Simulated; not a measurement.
Start of a relaxation, 1 SiH4 a cell, upright, over a bridge Al-Al site (Al, Fm-3m (No. 225), (1 1 1) face):

```yaml
crystal:
  lattice:
    - [5.63242, 0.00000, 0.00000]
    - [-2.81621, 4.87782, 0.00000]
    - [0.00000, 0.00000, 24.58506]
  atoms:
    - { symbol: Al, position: [0.33333, 0.16667, 0.32540] }
    - { symbol: Al, position: [0.33333, 0.66667, 0.32540] }
    - { symbol: Al, position: [0.83333, 0.16667, 0.32540] }
    - { symbol: Al, position: [0.83333, 0.66667, 0.32540] }
    - { symbol: Al, position: [0.66667, 0.33333, 0.41893] }
    - { symbol: Al, position: [0.66667, 0.83333, 0.41893] }
    - { symbol: Al, position: [0.16667, 0.33333, 0.41893] }
    - { symbol: Al, position: [0.16667, 0.83333, 0.41893] }
    - { symbol: Al, position: [0.00000, 0.50000, 0.51246] }
    - { symbol: Al, position: [0.00000, 0.00000, 0.51246] }
    - { symbol: Al, position: [0.50000, 0.50000, 0.51246] }
    - { symbol: Al, position: [0.50000, 0.00000, 0.51246] }
    - { symbol: H, position: [0.50000, 0.75000, 0.57998] }
    - { symbol: Si, position: [0.50000, 0.75000, 0.64018] }
    - { symbol: H, position: [0.65305, 0.61819, 0.66077] }
    - { symbol: H, position: [0.63180, 0.03484, 0.66077] }
    - { symbol: H, position: [0.21516, 0.59695, 0.66077] }
```

Computed with an electronic-structure code, DFT PBE+D3(BJ), scalar-relativistic, plane waves, PAW. Plane waves to 420 eV, a k mesh through Γ of 4×4×1 on the computed 17-atom cell and Gaussian smearing (0.10 eV); no spin polarisation. A dipole correction removes the field between periodic images along c.

Atoms 1, 2, 3, 4 (counted from 1) are held. The cell is fixed. Force threshold 0.04 eV/Å.

Q: Where does it end?

A: The energy falls by 0.366 eV in 9 steps, to:

```
CELL_PARAMETERS angstrom
5.63242 0.00000 0.00000
-2.81621 4.87782 0.00000
0.00000 0.00000 24.58506
ATOMIC_POSITIONS crystal
Al 0.33333 0.16667 0.32540
Al 0.33333 0.66667 0.32540
Al 0.83333 0.16667 0.32540
Al 0.83333 0.66667 0.32540
Al 0.66623 0.33312 0.41890
Al 0.66593 0.83296 0.41864
Al 0.16623 0.33314 0.41883
Al 0.16623 0.83309 0.41883
Al 0.99998 0.49999 0.51249
Al 0.99922 0.99961 0.51231
Al 0.49958 0.49982 0.51203
Al 0.49958 0.99977 0.51203
H 0.51603 0.75793 0.61654
Si 0.51081 0.75539 0.67750
H 0.66431 0.62100 0.69807
H 0.64246 0.04332 0.69797
H 0.22026 0.59922 0.69649
```

The end is the local minimum or symmetric point that this start leads to. The slab is only 4.6 Å thick, so the energy isn't converged with thickness.

Cost: 1 run of about 4.9 core-minutes, on Arm Neoverse V1 (shared hosts).